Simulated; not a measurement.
The calculation used DFT PBE, scalar-relativistic, plane waves, PAW. Settings: cutoff 420 eV, Γ-centred meshes spaced at most about 0.3 Å⁻¹, and about 0.25 Å⁻¹ or finer for metals (2π included), Gaussian smearing. No spin polarisation.

All energies are static (0 K, no zero-point motion).

Two forms of Cd₃P₂ were relaxed alike.

A.

```yaml
crystal:
  lattice:
    - [12.27658, 0.00000, 0.00000]
    - [0.00000, 3.16281, 3.15400]
    - [0.00000, -3.16281, 3.15400]
  atoms:
    - { symbol: Cd, position: [0.50000, 0.96660, 0.96660] }
    - { symbol: Cd, position: [0.20200, 0.98686, 0.82546] }
    - { symbol: Cd, position: [0.70200, 0.32546, 0.48686] }
    - { symbol: Cd, position: [0.00000, 0.46660, 0.46660] }
    - { symbol: Cd, position: [0.29800, 0.48686, 0.32546] }
    - { symbol: Cd, position: [0.79800, 0.82546, 0.98686] }
    - { symbol: P, position: [0.38079, 0.98764, 0.48160] }
    - { symbol: P, position: [0.88079, 0.98160, 0.48764] }
    - { symbol: P, position: [0.61921, 0.48160, 0.98764] }
    - { symbol: P, position: [0.11921, 0.48764, 0.98160] }
```

B.

```yaml
crystal:
  lattice:
    - [4.25959, 0.00000, 0.00000]
    - [-2.12979, 3.68891, 0.00000]
    - [0.00000, 0.00000, 6.99131]
  atoms:
    - { symbol: Cd, position: [0.00000, 0.00000, 0.00000] }
    - { symbol: Cd, position: [0.33333, 0.66667, 0.63447] }
    - { symbol: Cd, position: [0.66667, 0.33333, 0.36553] }
    - { symbol: P, position: [0.33333, 0.66667, 0.22633] }
    - { symbol: P, position: [0.66667, 0.33333, 0.77367] }
```

Question: Which would you expect to be lower, and how large is the difference?

Answer: A is lower, by 84 meV/atom. A has space group Aea2 (No. 41), 24.5 Å³/atom and no gap on its mesh; B has the anti-La2O3 (A sesquioxide) type, space group P-3m1 (No. 164), 22.0 Å³/atom and no gap. Counting P atoms around Cd (those within 1.25 times the shortest such distance or 1.15 times the sum of covalent radii; a slash parts the counts of unlike sites), A has Cd 3/4 and B has Cd 4/6. The lower one is the more open, so pressure narrows the difference. Origin: A, invented, then shaken at random and relaxed again; B, invented. The lowest form computed isn't among them: it has space group P4_2/nmc (No. 137), 24.5 Å³/atom, is reached from a Materials Project cell and lies 12 meV/atom below the best shown.

Cells relaxed within their symmetry can be saddle points. Some structure types and database cells were kept out of the candidates from the start, so a known form may be missing.
